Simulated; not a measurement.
All numbers below come from DFT PBE, scalar-relativistic, plane waves, PAW. All cells share a 420 eV cutoff and Γ-centred k meshes spaced at most 0.3 Å⁻¹ (0.19 for metals, 2π included).

All energies are static (0 K, no zero-point motion). Only the structures computed here compete, so a lower one can exist. The k mesh leaves about 4 meV/atom of noise in metals. No run is spin-polarised.

5 distinct structures were compared, and 2 of them are shown here.

Q: Order these relaxed structures of Zn₃P₂ by energy, lowest first, with the energy over the lowest of them.
A.

```
Zn P
1.0
     3.90230    0.00000    0.00000
    -1.95115    3.37949    0.00000
     0.00000    0.00000    6.45341
Zn P
3 2
Cartesian
  0.0000 0.0000 0.0000
  0.0000 2.2530 4.0473
  1.9512 1.1265 2.4061
  0.0000 2.2530 1.4950
  1.9512 1.1265 4.9584
```

B.

```
Zn P
1.0
     8.11184    0.00000    0.00000
     0.00000    8.11184    0.00000
     0.00000    0.00000   11.44578
Zn P
24 16
Cartesian
  4.0559 5.8120 6.9394
  6.3558 0.0000 1.2165
  1.7561 0.0000 1.2165
  0.0000 6.3558 10.2293
  0.0000 1.7561 10.2293
  4.0559 2.2999 6.9394
  5.8120 4.0559 4.5064
  2.2999 4.0559 4.5064
  4.0559 6.3563 10.1376
  5.8114 0.0000 4.4147
  2.3004 0.0000 4.4147
  0.0000 5.8114 7.0310
  0.0000 2.3004 7.0310
  4.0559 1.7555 10.1376
  6.3563 4.0559 1.3082
  1.7555 4.0559 1.3082
  4.0559 6.0595 1.6995
  6.1083 0.0000 7.4224
  2.0036 0.0000 7.4224
  0.0000 6.1083 4.0234
  0.0000 2.0036 4.0234
  4.0559 2.0524 1.6995
  6.0595 4.0559 9.7463
  2.0524 4.0559 9.7463
  4.0559 4.0559 8.5418
  0.0000 0.0000 2.8189
  0.0000 0.0000 8.6269
  4.0559 4.0559 2.9040
  4.0559 0.0000 8.5405
  4.0559 0.0000 2.8176
  0.0000 4.0559 8.6282
  0.0000 4.0559 2.9053
  6.1174 6.1174 5.7229
  6.0504 2.0615 0.0000
  2.0615 6.0504 0.0000
  1.9944 1.9944 5.7229
  6.0504 6.0504 0.0000
  6.1174 1.9944 5.7229
  1.9944 6.1174 5.7229
  2.0615 2.0615 0.0000
```

A: B (0 meV/atom), A (125 meV/atom).

Time and hardware: 9 of the runs behind this (PBE cell relaxation; inputs of 2 to 40 atoms) needed 36 s to 12 min of wall time each (median 53 s), on 1 to 4 threads of various Arm Neoverse and Intel Xeon processors (where recorded). Launch command of the longest: `dft run input.yaml --threads 4 --pin off --max-ram 10240MiB --backend cpu --events-out ev --progress --plain --runs-dir out`. Some hosts were shared with other jobs. The program was a development build.
